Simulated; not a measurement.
Runs of the program on Hf. The structure is cubic, space group Fm-3m (No. 225). The conventional cell has a = 4.440 Å, b = 4.440 Å, c = 4.440 Å, α = 90.00°, β = 90.00°, γ = 90.00°. Hf (site symmetry m-3m) has 12 Hf at 3.14 Å as nearest neighbours. This isn't the form of Hf at room conditions, which is hcp.

```tsv
task	level	potentials or basis	spin	U	fixed moment (μB)	cell	cutoff (eV)	smearing	start of the occupations	double counting	hubbard projectors	scf mixing algorithm	scf mixing beta	basis error allowed	other keys	gap on the mesh (eV)	pressure (GPa)
relaxation of cell and atoms	LDA	all-electron LAPW, scalar-relativistic	off	-	-	relaxed from: cell strained at random at fixed volume	-	fermi-dirac 0.1 eV	-	-	-	-	-	0.0005 eV/atom	-	-	0.0
single point	LDA	all-electron LAPW, scalar-relativistic	collinear, random start	-	1.0	as given	211	gaussian 0.05 eV	-	-	-	-	-	0.001 eV/atom	-	-	-2.8
density of states	r2SCAN+U	all-electron LAPW, inner shells corrected to Dirac's equation	off	Hf d U = 5.3 eV	-	cell strained at random	216	tetrahedron	auto	fll	ortho-atomic	anderson	0.5	0.001 eV/atom	scf.mixing.algorithm = anderson; scf.mixing.beta = 0.5; …	none	13.4
single point	LDA+U	all-electron LAPW, non-relativistic	off	Hf d U = 6 eV	-	as given	207	methfessel-paxton 0.15 eV	auto	fll	ortho-atomic	-	-	0.001 eV/atom	-	none	7.5
atomic charges	LDA+U	all-electron LAPW, scalar-relativistic	collinear, ferromagnetic start	Hf d U = 6.2 eV	1.0	cell squeezed	192	fermi-dirac 0.15 eV	low_spin	amf	atomic	-	-	0.003 eV/atom	hamiltonian.pseudopotentials.lapw.basis_error = 0.003	-	(a)
```

Alike in all rows: k mesh 10 × 10 × 10.

Q: Fill in the values left out.

A: (a) 9.1.

Caveats: U is the effective U less J, on atomic orbitals that reach past the spheres (some runs); the U is typed as a test and isn't derived for this compound (some runs); the total moment is fixed, so each spin has its own Fermi level (some runs); U without spin polarisation on a metal has little footing (some runs); the program warned that the printed levels may be off, so bands, gaps and densities of states are rough (some runs); with tetrahedron occupations forces and stress needn't match the slope of the energy (some runs); relativity is left out, which matters for the heavier elements (some runs).

A k mesh can miss the band edges, and the runs leave out spin-orbit coupling on Hf.

A gap of «none» marks a metal or a gap under the smearing width.

The runs don't all hold the same shells in valence.

Runs at the PBE level aren't shown here.

Timing: 5 timed runs behind this needed 5.5 s to 3.5 min of wall time each (median 28 s), on one thread of Intel Xeon 6975P-C (Granite Rapids) or Intel Xeon Platinum 8488C (Sapphire Rapids). Among them: LDA+U single point, 5.5 s; LDA single point, 7.2 s; LDA cell relaxation, 3.5 min. Launch command: `dft run input.yaml --threads 1 --pin off --max-ram 2560MiB --backend cpu --events-out ev --progress --plain --runs-dir out`. Each time covers all that its run computed. The hosts were shared, so the times are rough. The program was a development build.
